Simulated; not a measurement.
**Property card for ZrGe$_{2}$**

Computed with DFT PBE, scalar-relativistic, plane waves, PAW.

Settings: cutoff 420 eV, Γ-centred mesh 10×10×10 on the computed 6-atom cell, Gaussian smearing of 0.10 eV; no spin polarisation.

The structure is relaxed at this level of theory with its symmetry kept. Whether it is the stable form of this composition wasn't checked.

```
Zr Ge
1.0
     1.92323   -7.57376    0.00000
     1.92323    7.57376    0.00000
     0.00000    0.00000    3.80636
Zr Ge
2 4
Cartesian
  1.9232 -5.9864 0.9516
  1.9232 5.9864 2.8548
  1.9232 3.7831 0.9516
  1.9232 -3.7831 2.8548
  1.9232 -0.9021 0.9516
  1.9232 0.9021 2.8548
```

Task: Formation energy from the elements' standard states (uncorrected)?

Result: -0.611 eV/atom.

Task: Density of states at the Fermi level?

Result: 0.96 states/eV per cell.

Task: Löwdin character within 0.5 eV of the Fermi level?

Result: Zr 4d 52 %, Ge 4p 36 %, Ge 4s 8 %.

Task: Bader charges (e)?

Result: Zr (2 in the cell) 1.34, Ge (2 in the cell) -0.51, Ge (2 in the cell) -0.83.

Cost: 1 run of about 4 core-minutes, on Arm Neoverse V2 (shared hosts).